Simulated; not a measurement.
## Z2 indices of InSb, calculated with an electronic-structure code

Space group Pmmm (No. 47), 2 atoms in the cell of the first input below: a = 2.958 Å, b = 5.503 Å, c = 3.089 Å, α = 90.00°, β = 90.00°, γ = 90.00°.

The structure is a measured one, not always of the ambient phase, with its volume kept and shape and atoms relaxed (pressure 7.9 GPa with this functional, without spin–orbit coupling). Functional: PBE.

Input:

```yaml
crystal:
  lattice:
    - [2.9575249509, 0.0, 0.0]
    - [0.0, 5.5027366185, 0.0]
    - [0.0, 0.0, 3.0894503162]
  atoms:
    - { symbol: In, position: [0.0, 0.0, 0.1250513893] }
    - { symbol: Sb, position: [0.0, 0.5, 0.6249486107] }
basis:
  ecutwfc: 420
  ecutrho_ratio: 4
kpoints:
  mp_grid: { grid: [6, 4, 6] }
hamiltonian:
  xc: pbe
scf:
  occupations: { method: gaussian, width: 0.05 }
output:
  forces: true
  stress: true
  eigenvalues: true
  populations: true
  topological_invariants: true
magnetization:
  noncollinear: true
  spin_orbit: true
```

```bash
dft run input.yaml --threads 4 --pin off --max-ram 9216MiB --backend cpu --events-out ev --progress --plain --runs-dir out
```

Time: 41 s on 4 threads of Arm Neoverse V2 (shared host), peak memory 1.9 GiB.

Without spin–orbit coupling the gap on a 12×6×12 mesh is 0.00 eV (the bands touch or overlap there). With it, in a separate run (self-consistent on 8×6×8), the bands overlap in energy by 4.80 eV (an overlap on a mesh is a lower bound, as the extrema may lie between its points). The indices are those of the lowest 28 bands, and their direct separation from the next band is open. They come from Wilson loops on the time-reversal planes.

Question: The cell is scaled in volume by 0.96 and 1.05 with the atoms carried along. Do the indices change?

Answer: No.

```json
{"volume ratio": "0.96", "pressure with spin–orbit coupling (GPa)": "11.5", "smallest direct separation sampled (eV)": "0.085", "at k": "0.39 0.48 0.49", "separation": "open", "Z2": "(1;111)"}
{"volume ratio": "1.00", "pressure with spin–orbit coupling (GPa)": "7.9", "smallest direct separation sampled (eV)": "0.081", "at k": "0.39 0.49 0.50", "separation": "open", "Z2": "(1;111)"}
{"volume ratio": "1.05", "pressure with spin–orbit coupling (GPa)": "4.6", "smallest direct separation sampled (eV)": "0.094", "at k": "0.50 0.49 0.33", "separation": "open", "Z2": "(1;111)"}
```

Caveats: bands overlap in energy, so the bands counted are not the filled states; the cell shown stands at 7.9 GPa, so it isn't this functional's equilibrium; the k-mesh was not tested.

The strong index stays odd across the three volumes, although the smallest direct separation is only 0.081 to 0.094 eV and doesn't vary monotonically with compression. These small values needn't mean that a topological transition is close. In a crystal with inversion symmetry the indices follow from band parities at the time-reversal-invariant momenta, and the sampled minima lie away from those points. The separation there probably reflects spin–orbit coupling, strong in the Sb 5p shell, which splits bands that would otherwise cross.

The overlap of 4.80 eV marks a metal, as expected once pressure replaces the tetrahedral sp³ network of ambient InSb with a denser packing. Broad s and p bands then outweigh the modest ionic contrast between In and Sb. An overlap this large is unlikely to come from the functional's usual underestimate of gaps. The result therefore supports a nontrivial band topology in a metal, not a topological insulator, and doesn't carry over to the zinc-blende semiconductor. Any associated surface states could be obscured by bulk states at the same energy and surface momentum.
